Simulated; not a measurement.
Crystal: AgI.

```
CELL_PARAMETERS angstrom
0.00000 3.23650 3.23650
3.23650 0.00000 3.23650
3.23650 3.23650 0.00000
ATOMIC_POSITIONS crystal
I 0.75000 0.75000 0.75000
Ag 0.00000 0.00000 0.00000
```

Measurements of this composition are mostly on another form, of space group No. 229.

Base run:

- Program: an electronic-structure code
- Functional: PBE
- Potentials or basis: built-in PAW
- Cutoff: 420 eV (not typed: the program's choice for these potentials)
- k mesh: 7 × 7 × 7
- Occupations: fermi-dirac, width 0.05 eV
- Spin: no spin polarisation
- Hubbard terms: Ag d U = 8 eV

Its results: band gap on the k mesh 2.05 eV, direct; pressure 3.2 GPa.

Problem. The run is repeated on the same cell with these changes: hubbard terms from Ag d U = 8 eV to Ag d U = 4 eV. What comes out?

Solution. Band gap on the k mesh 1.79 eV, direct; pressure 2.8 GPa.

Caveats: odd divisions of the mesh miss points on the zone boundary, where band edges often lie, so the gap on the mesh can be too wide; spin-orbit coupling is left out, which moves the levels of the heavy elements; the density of states is complete only up to the lowest level of the last band computed.

Two timed runs behind this (inputs of 2 atoms) took 4.3 s of wall time each, on 2 threads of Arm Neoverse V2. Launch command: `dft run input.yaml --threads 2 --pin off --max-ram 5632MiB --backend cpu --events-out ev --progress --plain --runs-dir out`. The hosts were shared, and the program was a development build.
